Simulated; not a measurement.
## Structures of HfS2: which is lowest?

Plane-wave DFT with scalar-relativistic PAW potentials, cutoff 420 eV, Γ-centred meshes chosen by cell and gap, Gaussian smearing with energies taken to zero width. Every cell was relaxed (cell and atoms) in a run of its own, within the symmetry of its start. Functional: LDA.

Relaxed structures (starts from databases or built by putting these elements on another compound's sites):
A. P-3m1, 3 atoms in the computed cell, a = 3.556 Å, c = 5.684 Å; sites (symmetry × multiplicity) Hf -3m. × 1, S 3m. × 2; start: database
B. P4_2/mnm, 6 atoms in the computed cell, a = 5.979 Å, c = 3.616 Å; sites (symmetry × multiplicity) Hf m.mm × 2, S m.2m × 4; start: built

Rank them by energy. Could pressure change the order?

```csv
structure,group,E − E(lowest) (meV/atom),V (Å³/atom),gap on mesh (eV)
A,P-3m1,0.0,20.75,0.58
B,P4_2/mnm,109,21.55,0.18
```

A is lowest, 109 meV/atom under B. The lowest is also the densest of these, so pressure wouldn't bring one of the others in at first order. Other structures may lie lower than all of these, and vibrations aren't counted.

Spin-orbit coupling is left out, which matters for the bands of heavy elements.

Cost: of two timed runs behind this (LDA cell relaxation; inputs of 3 to 6 atoms), the shorter took 36 s of wall time and the longer 3.4 min, on one thread of AMD EPYC (Zen 3) or Intel Xeon at 2.5 GHz (Skylake/Cascade Lake). The hosts were shared, so the times are rough. The program was a development build.
